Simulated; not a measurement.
All numbers below come from an electronic-structure code, DFT PBE, scalar-relativistic, plane waves, PAW. Settings: cutoff 420 eV, Γ-centred meshes spaced at most about 0.3 Å⁻¹, and about 0.25 Å⁻¹ or finer for metals (2π included), Gaussian smearing. No spin polarisation in the final relaxations.

These are static total energies at zero pressure.

Compare these two cells of ScAl, each relaxed at this level.

A.

Space group Pmmm (No. 47). a = 2.870 Å, b = 3.001 Å, c = 5.003 Å, α = 90.00°, β = 90.00°, γ = 90.00°
```tsv
atom	site	symmetry	x	y	z
Sc	1c	mmm	0.0000	0.0000	0.5000
Al	1e	mmm	0.0000	0.5000	0.0000
```

B.

Space group Fd-3m:1 (No. 227). a = 6.790 Å, b = 6.790 Å, c = 6.790 Å, α = 90.00°, β = 90.00°, γ = 90.00°
```json
{"atom": "Sc", "site": "8a", "symmetry": "-43m", "x": "0.5000", "y": "0.0000", "z": "0.5000"}
{"atom": "Al", "site": "8b", "symmetry": "-43m", "x": "0.2500", "y": "0.7500", "z": "0.2500"}
```

**Question.** Which form is favoured at zero pressure, and by what margin per atom?

**Answer.** B is lower, by 215 meV/atom. A has space group Pmmm (No. 47), 21.5 Å³/atom and no gap on its mesh; B has the NaTl (B32) type, space group Fd-3m (No. 227), 19.6 Å³/atom and no gap. Counting all near atoms (those within 1.25 times the shortest distance at each site; a plus sign parts nearer from farther groups), A has Sc 8, Al 8 and B has Sc 8+6, Al 8+6. The denser one is the lower, and pressure would at first widen the difference. In A, around Sc lie 4 Sc at 2.87–3.00 Å and 4 Al at 2.92 Å; Al is surrounded by 4 Al at 2.87–3.00 Å and 4 Sc at 2.92 Å. In B, Sc has 4 Al at 2.94 Å, 4 Sc at 2.94 Å and 6 Al at 3.39 Å; Al is surrounded by 4 Al at 2.94 Å, 4 Sc at 2.94 Å and 6 Sc at 3.39 Å. Both come from invented guesses. A third cell relaxed alike, in Pm-3m (a Materials Project cell), lies 0.39 eV/atom below the lower of the two.

A magnetic state wasn't ruled out in cells without spin, among them Pmmm, Fd-3m. Cells relaxed within their symmetry can be saddle points.

The NaTl-type cell wins clearly over the orthorhombic one, but the number of unlike contacts in the first shell can't be the reason, since each atom has four like and four unlike close neighbours in both. What B adds is a second shell of six unlike atoms at 3.39 Å and a denser, bcc-like packing, which suits a metal with delocalised bonding. This probably accounts for much of the 215 meV/atom.

The Pm-3m cell, presumably the CsCl type known for ScAl, shows what B still lacks. That type occupies the same bcc-like lattice but surrounds each atom with unlike nearest neighbours. This favours Sc d–Al p mixing and some charge transfer towards Al, and it avoids the Sc–Sc contacts of B, which are short compared with those in elemental scandium. The further gain of 0.39 eV/atom therefore suggests a strong preference for Sc–Al ordering. Nor does a Zintl picture favour B, because trivalent Sc would supply more electrons than a diamond-like Al network needs.

Timing: 3 of the runs behind this (PBE cell relaxation; inputs of 2 to 4 atoms) took 12 to 92 s of wall time each, on one thread of Arm Neoverse V2. Launch command: `dft run input.yaml --threads 1 --pin off --max-ram 2560MiB --backend cpu --events-out ev --progress --plain --runs-dir out`. The hosts were shared, and the program was a development build.
